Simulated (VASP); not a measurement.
Wanted: the native input for a VASP 6.6.1 run.

| Item | Value |
| --- | --- |
| Task | single point |
| Functional | PBEsol |
| Potentials or basis | VASP PAW PBE potentials, release 64 (Li_sv, Ta_pv, O) |
| Cutoff | 700 eV |
| k mesh | 6 × 6 × 6 |
| Occupations | gaussian, width 0.02 eV |
| Spin | no spin polarisation |
| Further INCAR settings | ALGO = Fast; EDIFF = 1e-06; NBANDS = 43 |

The structure of LiTaO3 lies in POSCAR:

```
LiTaO3
1.0
    2.5700900000      1.4838400000      4.5907200000
   -2.5700900000      1.4838400000      4.5907200000
    0.0000000000     -2.9676800000      4.5907200000
Li Ta O
2 2 6
Direct
    0.7173400000      0.7173400000      0.7173400000
    0.2173400000      0.2173400000      0.2173400000
    0.0006800000      0.0006800000      0.0006800000
    0.5006800000      0.5006800000      0.5006800000
    0.2743400000      0.6338600000      0.8826800000
    0.6338600000      0.8826800000      0.2743400000
    0.8826800000      0.2743400000      0.6338600000
    0.3826800000      0.1338600000      0.7743400000
    0.7743400000      0.3826800000      0.1338600000
    0.1338600000      0.7743400000      0.3826800000
```

The input as run:

INCAR

```
  PREC = Accurate
  ENCUT = 700
  EDIFF = 1E-6
  ISMEAR = 0
  SIGMA = 0.02
  LREAL = False
  LASPH = True
  NELM = 80
  ALGO = Fast
  ISIF = 2
  LWAVE = False
  LCHARG = False
  GGA = PS
  NBANDS = 43
```

KPOINTS

```
Automatic mesh
0
Gamma
  6 6 6
```

Potentials or basis: VASP PAW PBE potentials, release 64 (Li_sv, Ta_pv, O).

Run with:

```console
$ cat potpaw_PBE.64/Li_sv/POTCAR potpaw_PBE.64/Ta_pv/POTCAR potpaw_PBE.64/O/POTCAR > POTCAR
$ mpirun -np 1 vasp_std > vasp.out
```

It gave:

```yaml
Pressure: 0.0 GPa
Largest_force: 0.005 eV/Å
Band_gap_on_the_k_mesh: 3.71 eV, indirect (least direct gap 3.73 eV)
```

Caveat: the PAW data sets were made with another functional, which shifts forces and pressure a little; spin-orbit coupling is left out, which moves the levels of the heavy elements.

Wall time 5.5 min on 1 thread of Intel(R) Xeon(R) 6975P-C (Granite Rapids), on a shared host, peak memory 0.44 GiB.
